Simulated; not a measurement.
**Band structure of TaRu**

```yaml
crystal:
  lattice:
    - [3.17884, 0.00000, 0.00000]
    - [0.00000, 3.17884, 0.00000]
    - [0.00000, 0.00000, 3.17884]
  atoms:
    - { symbol: Ta, position: [0.50000, 0.50000, 0.50000] }
    - { symbol: Ru, position: [0.00000, 0.00000, 0.00000] }
```

Atom numbers follow the list: Ta1, Ru2.

Structure from Materials Project entry mp-12110 (possibly hypothetical), not relaxed further.

Spin polarisation is left out, and whether a magnetic state lies lower isn't shown here.

No spin–orbit coupling, which matters for the heavy atoms here.

Method: DFT, r2SCAN, all-electron LAPW, scalar-relativistic.

Sampling and basis: a Γ-centred 11×11×11 k mesh, Fermi–Dirac smearing of 0.03 eV, basis error target 1 meV/atom, no spin polarisation.

Points in fractions of the reciprocal vectors of this cell: Γ (0, 0, 0), X (0, 0.5, 0), M (0.5, 0.5, 0), R (0.5, 0.5, 0.5). The path joins them by straight lines in the order Γ–X–M–Γ–R–X–R–M; legs that retrace an earlier one aren't tabulated. Energies are in eV from the Fermi level.

Task: Is there a gap?

Result: none: with an odd electron count and no spin polarisation the bands can't all be full, a metal in this set-up (spin order or a larger cell could open a gap).

Task: List the levels between -14 and 8 eV at the symmetry points.

Result: 
Γ: -9.37, -6.22 (×2), -2.60 (×3), 1.03 (×2), 4.10 (×3)
X: -5.58, -5.11, -4.08, -2.66 (×2), -2.50, -1.63, -0.07 (×2), 0.79, 2.34, 4.56
M: -6.62, -6.27, -4.36 (×2), -0.39, 0.08, 0.27 (×2), 1.61, 4.21, 4.35 (×2)
R: -4.14 (×3), -3.18 (×3), -0.31 (×2), 4.39 (×2), 7.37

Time and hardware: the run behind this (2 atoms in its input) took 48 s of wall time on one thread (processor not recorded). The command was `dft run input.yaml --threads 1 --pin off --max-ram 2048MiB --backend cpu --events-out ev --progress --plain --runs-dir out`. The program was a development build.
